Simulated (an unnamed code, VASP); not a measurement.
## InAs in VASP and in the unnamed code

INCAR

```
ALGO = Normal
EDIFF = 1E-6
ENCUT = 520
GGA = PE
ISIF = 2
ISMEAR = 0
LASPH = T
LCHARG = T
LELF = T
LREAL = F
LVHAR = T
LWAVE = F
NELM = 80
PREC = Accurate
SIGMA = 0.03
```

Contents of KPOINTS:

```
k-points
0
Gamma
  7 7 4
```

File POSCAR:

```
InAs
1.0
    4.3113997005      0.0000000000      0.0000000000
   -2.1556998503      3.7337816665      0.0000000000
    0.0000000000      0.0000000000      7.0887855800
In As
2 2
Direct
    0.3333333333      0.6666666667      0.0005881400
    0.6666666667      0.3333333333      0.5005881400
    0.3333333333      0.6666666667      0.3749118600
    0.6666666667      0.3333333333      0.8749118600
```

File input.yaml:

```yaml
crystal:
  lattice:
    - [4.3113997005, 0.0, 0.0]
    - [-2.1556998503, 3.7337816665, 0.0]
    - [0.0, 0.0, 7.08878558]
  atoms:
    - { symbol: In, position: [0.3333333333, 0.6666666667, 0.00058814] }
    - { symbol: In, position: [0.6666666667, 0.3333333333, 0.50058814] }
    - { symbol: As, position: [0.3333333333, 0.6666666667, 0.37491186] }
    - { symbol: As, position: [0.6666666667, 0.3333333333, 0.87491186] }
hamiltonian:
  xc: pbe
  pseudopotentials: { kind: paw }
kpoints:
  mp_grid: { grid: [7, 7, 4] }
scf:
  occupations: { method: gaussian, width: 0.03 }
output:
  forces: true
  stress: true
  eigenvalues: true
  write_density: true
  write_potential: true
  elf: true
  volumetric_format: npy
```

Measurements of this composition are mostly on another form, of space group No. 216.

Alike in both runs: task single point; functional PBE; k mesh 7 × 7 × 4; occupations gaussian, width 0.03 eV; no spin polarisation.

|  | VASP | unnamed code |
| --- | --- | --- |
| version | VASP 6.6.1 | unnamed code |
| potentials or method | VASP PAW PBE potentials, release 64 (In_d, As) | unnamed-code PAW |
| plane-wave cutoff (eV) | 520 | 420 |
| valence electrons in the cell | 36 | 56 |

|  | VASP | unnamed code | unnamed code less VASP |
| --- | --- | --- | --- |
| gap on the k mesh at the Fermi level (eV) | none | none | - |
| pressure (GPa) | 2.0 | 2.0 | -0.06 |
| rms of the force components (eV/Å) | 0.006 | 0.006 | 0.0000 |

Atom by atom the forces differ by 0.000 eV/Å (rms over components). A gap of «none» marks a metal or a gap that the smearing closes. With one functional, cell and mesh, what is left measures potentials, basis and numerics. The two sets of potentials don't hold the same shells in valence.

Caveats: this crystal is a semiconductor, whose small gap the functional closes, so the metal is an error of the method.

How long it took:

|  | VASP | unnamed code |
| --- | --- | --- |
| wall time | not given | 7.9 s |
| run on | 1 core | 2 threads |
| processor | Intel Xeon 6975P-C (Granite Rapids) | Intel Xeon at 2.5 GHz (Skylake/Cascade Lake) |
| launch command | `mpirun -np 1 vasp_std > vasp.out` | `dft run input.yaml --threads 2 --pin off --max-ram 5632MiB --backend cpu --events-out ev --progress --plain --runs-dir out` |

Each run was timed once on a shared host, so it is rough. A run may also have computed things that aren't shown. The unnamed code was a development build.
